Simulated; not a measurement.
Runs of the program on Bi2Pd (Urvantsevite). Symmetry: I4/mmm, No. 139, tetragonal system. The conventional cell has a = 3.362 Å, b = 3.362 Å, c = 12.983 Å, α = 90.00°, β = 90.00°, γ = 90.00°. Bi (site symmetry 4mm) has 4 Pd at 2.97 Å and 4 Bi at 3.36 Å as nearest neighbours. Pd (site symmetry 4/mmm) has 8 Bi at 2.97 Å and 4 Pd at 3.36 Å as nearest neighbours.

| task | level | points for each segment of the path | gap on the mesh (eV) | pressure (GPa) | largest force (eV/Å) |
| --- | --- | --- | --- | --- | --- |
| single point | B3LYP | - | none | 5.1 | 0.31 |
| band structure | HSE06 | 4 | none | (b) | 0.13 |
| band structure | HSEsol | 4 | none | -2.8 | (a) |
| band structure | HSE03 | 4 | none | 0.2 | 0.13 |

Alike in all rows: potentials or basis built-in PAW; no spin polarisation; cell as given; k mesh 6 × 6 × 6; cutoff (eV) 420; smearing fermi-dirac 0.05 eV; the mesh is coarse, so values aren't converged.

Q: Fill in the values left out.

A: (a) 0.02; (b) -0.1.

Caveats: all runs use coarse meshes; spin-orbit coupling is left out, which moves the levels of the heavy elements; the PAW data sets come from PBE, with cores solved anew for the run's functional, which leaves a small shift of forces and pressure; the thresholds are loose for stress.

A k mesh can miss the band edges, and the runs leave out spin-orbit coupling on Bi, Pd.

A gap of «none» marks a metal or a gap under the smearing width.

Wall time of the runs with 3 atoms in the input: B3LYP single point, 70 s; HSE06 band structure, 9.1 min; HSE03 band structure, 18 min; HSEsol band structure, 18 min. They ran on 2 threads of AMD EPYC 7R13 (Zen 3) or Intel Xeon Platinum 8488C (Sapphire Rapids). This isn't a like-for-like benchmark. The hosts were shared, so the times are rough. The program was a development build.
